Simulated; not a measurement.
**Point defect: Si on an As site in GaAs**

Level of theory: DFT LDA, scalar-relativistic, plane waves, PAW. (420 eV cutoff, 2×2×2 k-mesh, Gaussian smearing of 0.02 eV, collinear spin in charge 0 alone)

Host crystal, relaxed:

```xyz
2
Lattice="0.0000 2.8017 2.8017 2.8017 0.0000 2.8017 2.8017 2.8017 0.0000" Properties=species:S:1:pos:R:3 pbc="T T T"
Ga    0.0000    0.0000    0.0000
As    4.2025    4.2025    4.2025
```

Supercell of 54 atoms, rows in host cell vectors: 0 3 0; 0 0 3; 3 0 0. Atoms relax at the host's cell from a start displaced at random by 0.06 Å near the defect, so other minima may exist. The cell is small, so energies carry finite-size errors of tenths of an eV. The host's Kohn–Sham gap is 0.49 eV. Charged cells are corrected for image charges with the computed static dielectric tensor (mean 15.8) and aligned with the host's potential at far atoms (alignment terms reach 0.08 eV). No band-filling term is added, and the Fermi level counts from the host's valence band top.

Starting moments were lost in some runs.

Defect: Si on an As site set at (0.750, 0.750, 0.750) of the host cell. Before relaxation its nearest neighbours are 4 Ga at 2.43 Å.

```json
{"charge": "0", "over the neutral state (eV)": "0.00", "moment (μB)": "0.00", "largest move (Å)": "0.07", "atoms near the site": "4 Ga at 2.36 Å"}
{"charge": "-1", "over the neutral state (eV)": "0.14", "moment (μB)": "0.00", "largest move (Å)": "0.08", "atoms near the site": "4 Ga at 2.34 Å"}
```

Among the charges computed the stable one is 0 at the valence band top, changing to -1 at 0.14 eV. In charge 0 the cell has partly filled bands: a level of the defect may be part filled, the carrier may sit in the host's bands, or levels may cross between the k points, so transitions that involve it are doubtful.

Cost: 3 runs of about 3.3 core-hours in all, on Intel Xeon Processor @ 2.50GHz (Skylake/Cascade Lake) (shared hosts).